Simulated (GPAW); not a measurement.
# SrCl2 (Fm-3m) in GPAW: equation of state with r2SCAN

Aim: the equation of state of SrCl2 with r2SCAN.

Program: GPAW 26.7.0. These are calculated values, not measurements. Logs are shortened: lines on timing, memory, paths and dates and some standing lists are left out, and cuts for length are marked. The log counts tension as positive stress, the text compression.

## Step 1: Starting point

It takes space group Fm-3m (No. 225, cubic). Conventional cell: a = 6.977 Å, b = 6.977 Å, c = 6.977 Å, α = 90.00°, β = 90.00°, γ = 90.00°. Around Sr (site symmetry m-3m) lie 8 Cl at 3.02 Å. Cl (site symmetry -43m) is surrounded by 4 Sr at 3.02 Å.

## Step 2: Equation of state, r2SCAN

Input file run.py:

```python
from ase import Atoms
from ase.eos import EquationOfState
from ase.io import Trajectory
from ase.units import GPa
from ase.parallel import parprint
from gpaw import GPAW, PW

atoms = Atoms(['Sr', 'Cl', 'Cl'],
              cell=[[0.0, 3.48835, 3.48835],
                    [3.48835, 0.0, 3.48835],
                    [3.48835, 3.48835, 0.0]],
              scaled_positions=[[0.0, 0.0, 0.0],
                                [0.75, 0.75, 0.75],
                                [0.25, 0.25, 0.25]],
              pbc=True)

traj = Trajectory('eos.traj', 'w')
volumes, energies = [], []
for x in [0.94, 0.96, 0.98, 1.0, 1.02, 1.04, 1.06]:
    a = atoms.copy()
    a.set_cell(atoms.cell * x**(1 / 3), scale_atoms=True)
    calc = GPAW(mode=PW(600),
                xc='MGGA_X_R2SCAN+MGGA_C_R2SCAN',
                kpts={'size': (7, 7, 7), 'gamma': True},
                occupations={'name': 'fermi-dirac', 'width': 0.05},
                nbands=22,
                convergence={'density': 1e-05, 'energy': 1e-05},
                maxiter=150,
                txt=f'eos-{x:.2f}.txt')
    a.calc = calc
    energies.append(a.get_potential_energy(force_consistent=True))
    volumes.append(a.get_volume())
    p = -a.get_stress()[:3].mean() / GPa
    calc.write(f'eos-{x:.2f}.gpw')
    traj.write(a)
    parprint(f'{x:.2f} {volumes[-1]:10.4f} A^3 {energies[-1]:14.6f} eV {p:9.3f} GPa', flush=True)

v0, e0, B = EquationOfState(volumes, energies, eos='birchmurnaghan').fit()
parprint(f'V0 = {v0:.4f} A^3, E0 = {e0:.6f} eV, B0 = {B / GPa:.2f} GPa')
```

Potentials or basis: GPAW PAW data sets (gpaw-data 1.2.1), pw.

Run with:

```
OMP_NUM_THREADS=1 mpirun -n 4 gpaw python run.py
```

Standard output:

```text
__  _  _
 | _ |_)|_||  |
 |__||  | ||/\| - 26.7.0

Input parameters:
  mode=PW(ecut=600.0),
  convergence={'density': 1e-05, 'energy': 1e-05},
  kpts=MonkhorstPack(size=(7, 7, 7), gamma=True),
  maxiter=150,
  nbands=22,
  occupations=Occupations(name='fermi-dirac', width=0.05),
  xc=XC(name='MGGA_X_R2SCAN+MGGA_C_R2SCAN')

Diagonalizing LCAO Hamiltonian
Converting LCAO to pw mode

                        Cl

             Cl

       Sr

Atoms  # Å, Bohr magnetons
|   | symbol |        x |        y |        z |    initial magnetic moments |
|---|--------|----------|----------|----------|-----------------------------|
| 0 |     Sr | 0.000000 | 0.000000 | 0.000000 | ( 0.0000,  0.0000,  0.0000) |
| 1 |     Cl | 5.161807 | 5.161807 | 5.161807 | ( 0.0000,  0.0000,  0.0000) |
| 2 |     Cl | 1.720602 | 1.720602 | 1.720602 | ( 0.0000,  0.0000,  0.0000) |

Unit cell  # Å
| periodic |        x |        y |        z |  lengths |    angles |
|----------|----------|----------|----------|----------|-----------|
|      yes | 0.000000 | 3.441204 | 3.441204 | 4.866598 | 60.000000 |
|      yes | 3.441204 | 0.000000 | 3.441204 | 4.866598 | 60.000000 |
|      yes | 3.441204 | 3.441204 | 0.000000 | 4.866598 | 60.000000 |

Number of symmetries: 48
Symmetry operations  # r_c * U_cc + t_c -> r_c
|    | kind |            matrix            |
|----|------|------------------------------|
|  0 |  σ   |  1, 0, 0,  1, 0,-1,  1,-1, 0 |
|  1 |  C2  |  1, 0, 0,  1,-1, 0,  1, 0,-1 |
|  2 |  E   |  1, 0, 0,  0, 1, 0,  0, 0, 1 |
|  3 |  σ   |  1, 0, 0,  0, 0, 1,  0, 1, 0 |
|  4 |  C4  |  1, 0,-1,  1, 0, 0,  1,-1, 0 |
|  5 |  S6  |  1, 0,-1,  1,-1, 0,  1, 0, 0 |
|  6 |  σ   |  1, 0,-1,  0, 1,-1,  0, 0,-1 |
|  7 |  C3  |  1, 0,-1,  0, 0,-1,  0, 1,-1 |
|  8 |  S6  |  1,-1, 0,  1, 0, 0,  1, 0,-1 |
|  9 |  C4  |  1,-1, 0,  1, 0,-1,  1, 0, 0 |
| 10 |  C3  |  1,-1, 0,  0,-1, 1,  0,-1, 0 |
| 11 |  σ   |  1,-1, 0,  0,-1, 0,  0,-1, 1 |
| 12 |  σ   |  0, 1, 0,  1, 0, 0,  0, 0, 1 |
| 13 |  C4  |  0, 1, 0,  0, 1,-1, -1, 1, 0 |
| 14 |  C3  |  0, 1, 0,  0, 0, 1,  1, 0, 0 |
| 15 |  S6  |  0, 1, 0, -1, 1, 0,  0, 1,-1 |
| 16 |  C2  |  0, 1,-1,  1, 0,-1,  0, 0,-1 |
| 17 |  σ   |  0, 1,-1,  0, 1, 0, -1, 1, 0 |
| 18 |  S4  |  0, 1,-1,  0, 0,-1,  1, 0,-1 |
| 19 |  C4  |  0, 1,-1, -1, 1, 0,  0, 1, 0 |
| 20 |  C3  |  0, 0, 1,  1, 0, 0,  0, 1, 0 |
| 21 |  σ   |  0, 0, 1,  0, 1, 0,  1, 0, 0 |
| 22 |  S6  |  0, 0, 1,  0,-1, 1, -1, 0, 1 |
| 23 |  C4  |  0, 0, 1, -1, 0, 1,  0,-1, 1 |
| 24 |  S4  |  0, 0,-1,  1, 0,-1,  0, 1,-1 |
| 25 |  C3  |  0, 0,-1,  0, 1,-1,  1, 0,-1 |
| 26 |  C2  |  0, 0,-1,  0,-1, 0, -1, 0, 0 |
| 27 |  S6  |  0, 0,-1, -1, 0, 0,  0,-1, 0 |
| 28 |  S4  |  0,-1, 1,  1,-1, 0,  0,-1, 0 |
| 29 |  C4  |  0,-1, 1,  0, 0, 1, -1, 0, 1 |
| 30 |  C2  |  0,-1, 1,  0,-1, 0,  1,-1, 0 |
| 31 |  σ   |  0,-1, 1, -1, 0, 1,  0, 0, 1 |
| 32 |  C3  |  0,-1, 0,  1,-1, 0,  0,-1, 1 |
| 33 |  S6  |  0,-1, 0,  0, 0,-1, -1, 0, 0 |
| 34 |  S4  |  0,-1, 0,  0,-1, 1,  1,-1, 0 |
| 35 |  C2  |  0,-1, 0, -1, 0, 0,  0, 0,-1 |
| 36 |  C2  | -1, 1, 0,  0, 1, 0,  0, 1,-1 |
| 37 |  S6  | -1, 1, 0,  0, 1,-1,  0, 1, 0 |
| 38 |  S4  | -1, 1, 0, -1, 0, 1, -1, 0, 0 |
| 39 |  C3  | -1, 1, 0, -1, 0, 0, -1, 0, 1 |
| 40 |  S6  | -1, 0, 1,  0, 0, 1,  0,-1, 1 |
| 41 |  C2  | -1, 0, 1,  0,-1, 1,  0, 0, 1 |
[... 73 lines left out ...]
    |    p |        |       4.386 |    1.291 |
    |    d |        |       0.000 |    1.254 |

    Using partial waves for Sr as LCAO basis

  Cl:
    name:    Chlorine
    Z:       17.0
    valence: 7
    core:    10
    charge:  0.0  # [|e|]
    compensation charges:
      type: gauss
      rc: 0.25  # [Å]
      lmax: 2
    cutoffs:
      filter: 1.40  # [Å]
      core: 1.49  # [Å]
    projectors
    | kind |    occ | energy [eV] | rcut [Å] |
    |------|--------|-------------|----------|
    |   3s |  2.000 |     -20.689 |    0.794 |
    |   3p |  5.000 |      -8.594 |    0.794 |
    |    s |        |       6.523 |    0.794 |
    |    p |        |      18.617 |    0.794 |
    |    d |        |       0.000 |    0.794 |

    Using partial waves for Cl as LCAO basis

Reference energy: -111606.668799  # eV

eigensolver:
  PPCG
  Converge bands: occupied
  niter=2

density mixing:
  MSR1-Mixer
  Pratt-step length: 0.05
  Maximum mixing coefficient: 0.75
  Old densities: 10
  SVD Regularization: 0.005
  Good broyden scale: 1.0
  Trust region scale: 1.0
  Backstep threshold: 4.0
  History deletion threshold: 6.0
  Fourier metric: weight=20.0, sigma=0.015

occupation numbers:
  Fermi-Dirac:
    width: 0.0500  # eV

poisson solver:
  ecut: 4800.0  # eV

xc functional:
  name: MGGA_X_R2SCAN+MGGA_C_R2SCAN with 2 nearest neighbor stencil

convergence criteria:
- Maximum integral of absolute [dens]ity change: 1e-05 electrons / valence electron
- Maximum [total energy] change in last 3 cyles: 1e-05 eV / valence electron
- Maximum integral of absolute [eigenst]ate change: 4e-08 eV^2 / valence electron
maximum number of iterations: 150

SCF iterations
|iter     | |      energy | eigst |  dens |
|---------|-|-------------|-------|-------|
|iter:   1| |  -39.264953 | -0.16 |       |
|iter:   2| |  -32.953967 | -1.36 | -1.31 |
|iter:   3| |-32799.188822 | +2.99 | -1.25 |
|iter:   4| |    9.546837 | +1.73 | +1.04 |
|iter:   5| |  -32.407059 | +1.25 | -0.41 |
|iter:   6| |  -32.939628 | -0.48 | -1.53 |
|iter:   7| |  -32.860298 | -1.52 | -1.29 |
|iter:   8| |  -32.862037 | -3.06 | -1.97 |
|iter:   9| |  -32.861016 | -3.79 | -2.29 |
|iter:  10| |  -32.861059 | -4.90 | -2.73 |
|iter:  11| |  -32.861058c| -6.26 | -3.21 |
|iter:  12| |  -32.861062c| -6.16 | -3.38 |
|iter:  13| |  -32.861063c| -7.15 | -4.01 |
|iter:  14| |  -32.861064c| -7.99c| -4.50 |
|iter:  15| |  -32.861064c| -8.96c| -5.79c|

Converged in 15 steps
Energy contributions relative to reference atoms: (reference = -111606.668799)

Energy contributions:
  Kinetic:           5.142652
  Coulomb:          -3.444331
  Zero:             -0.434016
  External:          0.000000
  Xc:              -34.125369
  Entropy:          -0.000000
  Spinorbit:         0.000000
  ----------------------------
  Free energy:     -32.861064
  Extrapolated:    -32.861064

dipole moment: (-27.025281, -27.025281, -27.025281)  # |e|*Ang

Fermi level: 6.432
Eigenvalues  # (at kpt = [0.000, 0.000, 0.000])
| band index |      eig [eV] | occ [0-2] |
|------------|---------------|-----------|
|          0 |       -32.057 |     2.000 |
|        ... |               |           |
|          4 |       -12.371 |     2.000 |
|          5 |       -11.409 |     2.000 |
|          6 |        -0.639 |     2.000 |
|          7 |        -0.639 |     2.000 |
|          8 |        -0.639 |     2.000 |
|          9 |         1.277 |     2.000 |
[... 8 lines left out ...]
|         18 |        12.014 |     0.000 |
|         19 |        12.014 |     0.000 |
|        ... |               |           |
|         21 |        16.255 |     0.000 |

Gap: 6.086 eV
Transition (v -> c):
  (s=0, k=15, n=11, [0.43, 0.43, -0.14]) -> (s=0, k=16, n=12, [0.43, 0.43, 0.00])
Direct/indirect transitions are different
Direct gap: 6.196 eV
Transition at: (s=0, k=16, n=11, [0.43, 0.43, 0.00])

Stress tensor  # eV/Ang^3
|         x |         y |         z |
|-----------|-----------|-----------|
| -0.012797 |  0.000000 |  0.000000 |
|  0.000000 | -0.012797 |  0.000000 |
|  0.000000 |  0.000000 | -0.012797 |

# Writing to eos-0.96.gpw (mode='')
```

It took 2.6 min on 4 MPI ranks of Intel Xeon Platinum 8488C (Sapphire Rapids), shared host; peak memory 0.55 GiB.

What came out:

| Item | Value |
| --- | --- |
| Equilibrium volume | 28.59 Å³/atom (rough: see the caveat) |
| Bulk modulus | 38 GPa (rough) |

Energy against volume, from the lowest point:
| volume (Å³/atom) | energy (meV/atom) |
| --- | --- |
| 26.601 | 18.45 |
| 27.167 | 8.95 |
| 27.733 | 2.91 |
| 28.299 | 0.00 |
| 28.865 | 0.04 |
| 29.431 | 2.44 |
| 29.997 | 7.06 |

Caveat: the PAW data sets were made with another functional, which shifts forces and pressure a little.
